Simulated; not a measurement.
Runs of the program on HfTe2. It takes space group P-3m1 (No. 164, trigonal). The conventional cell has a = 3.992 Å, b = 3.992 Å, c = 7.032 Å, α = 90.00°, β = 90.00°, γ = 120.00°. Hf (site symmetry -3m) has 6 Te at 2.89 Å as nearest neighbours. Te (site symmetry 3m) has 3 Hf at 2.89 Å as nearest neighbours. The cell is a database's computed one.

| task | level | spin | U | cell | k mesh | smearing | driver | hubbard projectors | double counting | mesh quality | gap on the mesh (eV) | pressure (GPa) | relaxed volume (Å³/atom) | largest force (eV/Å) |
| --- | --- | --- | --- | --- | --- | --- | --- | --- | --- | --- | --- | --- | --- | --- |
| single point | BPBE+D3(BJ)+ATM | non-collinear, ferromagnetic start | - | cell strained at random at fixed volume | 6 × 6 × 3 | methfessel-paxton 0.1 eV | chain | - | - | not flagged | none | -4.2 | - | 0.07 |
| relaxation of cell and atoms | PBEsol | off | - | relaxed | 8 × 8 × 4 | fermi-dirac 0.05 eV | - | - | - | not flagged | - | 0.0 | (a) | - |
| relaxation of cell and atoms | RPBE+D3(BJ) | off | - | relaxed | 8 × 8 × 4 | fermi-dirac 0.05 eV | - | - | - | not flagged | none | 0.0 | 20.15 | - |
| relaxation of cell and atoms | LDA+U | off | Hf d U = 3.5 eV | relaxed | 8 × 8 × 4 | fermi-dirac 0.05 eV | - | ortho-atomic (the default) | fll (the default) | not flagged | 0.09 | 0.0 | (b) | 0.01 |
| single point | HSE03+D3(BJ) | off | - | as given | 5 × 5 × 2 | gaussian 0.02 eV | chain | - | - | coarse | 0.04 | -2.1 | - | 0.03 |

Alike in all rows: potentials or basis built-in PAW; cutoff (eV) 420.

Q: Estimate the missing entries.

A: (a) 28.67; (b) 30.22.

Caveats: some runs use coarse meshes; the plane-wave basis is chosen anew once the cell has moved, so the energies of steps on either side of that aren't comparable (some runs); the PAW data sets come from PBE, with cores solved anew for the run's functional, which leaves a small shift of forces and pressure (some runs); the dispersion damping was fitted for another functional or another form of the correction (some runs); spin-orbit coupling is left out, which moves the levels of the heavy elements (some runs); the potentials were made for another functional, which shifts forces and pressure (some runs); pairwise dispersion overbinds metals, which lowers pressure and volume (some runs); the starting moments weren't kept (some runs).

A k mesh can miss the band edges, and the runs leave out spin-orbit coupling on Hf, Te.

A gap of «none» marks a metal or a gap under the smearing width.

Runs at the PBE level aren't shown here.

Cost: 5 timed runs behind this (inputs of 3 atoms) took 22 to 42 s of wall time each (median 37 s), on 2 threads of Arm Neoverse V1 or Arm Neoverse V2. Of these: PBEsol cell relaxation, 22 s; LDA+U cell relaxation, 28 s; HSE03+D3(BJ) single point, 37 s; RPBE+D3(BJ) cell relaxation, 42 s. Launch command of the longest: `dft run input.yaml --threads 2 --pin off --max-ram 5120MiB --backend cpu --events-out ev --progress --plain --runs-dir out`. The times give a sense of scale, and aren't a controlled comparison. The hosts were shared with other jobs. The program was a development build.
